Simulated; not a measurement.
**Cu3Pd under changes of volume**

One of the cells (12.561 Å³/atom); the others are scaled copies at fixed shape and fractional positions:

```
Pd Cu
1.0
     3.69000    0.00000    0.00000
     0.00000    3.69000    0.00000
     0.00000    0.00000    3.69000
Pd Cu
1 3
Cartesian
  0.0000 0.0000 0.0000
  1.8450 1.8450 0.0000
  1.8450 0.0000 1.8450
  0.0000 1.8450 1.8450
```

```yaml
Program: an electronic-structure code
Functional: r2SCAN
Potentials_or_basis: built-in PAW
Cutoff: "500 eV (not typed: the program's choice for these potentials)"
k_mesh: 7 × 7 × 7
Occupations: fermi-dirac, width 0.05 eV
Spin: no spin polarisation
```

| volume (Å³/atom) | energy over the lowest point (meV/atom) | pressure (GPa) |
| --- | --- | --- |
| 11.807 | 15.85 | 9.3 |
| 12.058 | 4.74 | 5.0 |
| 12.310 | 0.00 | 1.2 |
| 12.561 | ? | ? |
| 12.812 | 6.63 | -5.1 |
| 13.063 | 16.76 | -7.7 |
| 13.315 | 30.76 | -10.0 |

What does the run at 12.561 Å³/atom give?

Energy over the lowest point 0.85 meV/atom; pressure -2.2 GPa.

Worked out: A Birch-Murnaghan fit of order 3 (a polynomial in V^(-2/3)) to the other rows has its minimum at 12.39 Å³/atom with B0 = V·E''(V) = 169 GPa and B' = 5.2. It gives 0.85 meV/atom at 12.561 Å³/atom, against the run's 0.85, and -dE/dV = -2.2 GPa, against -2.2.

Energies are extrapolated to zero smearing.

Caveats: the PAW data sets come from PBE, with cores solved anew for the run's functional, which leaves a small shift of forces and pressure.

Run times: 7 timed runs behind this (r2SCAN single point; inputs of 4 atoms) took 5.4 to 7.8 s of wall time each (median 6.2 s), on 2 threads of AMD EPYC 7R43 (Zen 3). Launch command: `dft run input.yaml --threads 2 --pin off --max-ram 5632MiB --backend cpu --events-out ev --progress --plain --runs-dir out`. The hosts were shared with other jobs. The program was a development build.
